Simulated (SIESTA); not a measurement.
Runs of SIESTA 5.4.2 on MnPd. The structure is cubic, space group Pm-3m (No. 221). Conventional cell: a = 3.110 Å, b = 3.110 Å, c = 3.110 Å, α = 90.00°, β = 90.00°, γ = 90.00°. Pd (site symmetry m-3m) is surrounded by 8 Mn at 2.69 Å. Mn (site symmetry m-3m) is surrounded by 8 Pd at 2.69 Å. The cell comes from a database or a generator and needn't be the stable form of this composition.

| fixed moment (μB) | pressure (GPa) | moment (μB) |
| --- | --- | --- |
| 3.0 | -5.4 | 3.00 |
| 5.0 | 5.8 | 5.00 |
| 2.0 | (a) | 2.00 |
| 1.0 | (b) | 1.00 |
| 0.0 | -14.8 | 0.00 |
| 4.0 | 0.8 | 4.00 |

Alike in all rows: task single point; level PBE; potentials or basis PseudoDojo 0.4 standard (PBE files), DZP (energy shift 0.003 Ry; two zetas on semicore shells); spin collinear, ferromagnetic start; cell as given; k mesh 9 × 9 × 9; smearing fermi-dirac 0.05 eV; grid cutoff 800 Ry; energy shift 0.003 Ry.

Q: Fill in the values left out.

A: (a) -10.9; (b) -14.2.

Caveats: short orbitals over semicore shells can move pressures by several GPa; the basis of atomic orbitals isn't converged, which shifts pressures, moduli and gaps; the total moment is fixed, so each spin has its own Fermi level; the moment is held away from its start (some runs).

Run times: 6 timed runs behind this (PBE single point; inputs of 2 atoms) took 5.1 to 9 min of wall time each (median 5.3 min), on one thread of AMD EPYC 7R43 (Zen 3). The hosts were shared with other jobs, which can slow a run.
